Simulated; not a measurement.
MgRh across functionals

```
Mg Rh
1.0
     3.08685    0.00000    0.00000
     0.00000    3.08685    0.00000
     0.00000    0.00000    3.08685
Mg Rh
1 1
Direct
  0.00000 0.00000 0.00000
  0.50000 0.50000 0.50000
```

Atom numbers follow the list: Mg1, Rh2.

Structure from Materials Project entry mp-1172 (possibly hypothetical), not relaxed further.

Spin polarisation is left out, and whether a magnetic state lies lower isn't shown here.

One fixed cell is solved with several functionals by LAPW (all electrons), scalar-relativistically. A positive pressure means that the functional wants a larger cell.

Numerical set-up: a Γ-centred 12×12×12 k mesh, Fermi–Dirac smearing of 0.05 eV, basis error target 0.25 meV/atom, no spin polarisation.

Order the settings by the pressure that they give at this fixed cell, lowest first.
A. PBE
B. r²SCAN
C. PBEsol
D. LDA

D (-4.96 GPa), C (-0.55 GPa), B (0.37 GPa), A (4.18 GPa).

```csv
setting,P (GPa),"lowest level at Γ above −25 eV, from the valence-band top or, without a gap, the Fermi level (eV)"
r²SCAN,0.37,-7.35
LDA,-4.96,-7.06
PBEsol,-0.55,-7.06
PBE,4.18,-7.04
```

Run times: 4 timed runs behind this (inputs of 2 atoms) took 22 to 32 s of wall time each, on one thread of Arm Neoverse V1 (where recorded). Some hosts were shared with other jobs. The program was a development build.
